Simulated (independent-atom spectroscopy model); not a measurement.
# Na₂CuAs: electron backscattering and penetration

Material: Na₂CuAs, density 3.723 g/cm³ (from a DFT-relaxed cell). Monte Carlo simulation with 6000 electron tracks, free-atom Dirac elastic cross sections and the Joy-Luo stopping power; no straggling, secondaries or channelling.

Beam tilt 0° from the normal.

```csv
beam (keV),backscatter coefficient,mean exit energy / beam energy,depth holding 99 % of tracks (nm),median deposition depth (nm),radius holding 90 % of exits (nm)
15,0.27,0.67,1500,490,870
25,0.26,0.67,3600,1200,2000
50,0.27,0.67,12000,3700,6900
```

Run: 2.1 s of CPU time on 1 thread of Intel(R) Xeon(R) Processor @ 2.60GHz (shared host), peak memory 0.87 GiB.
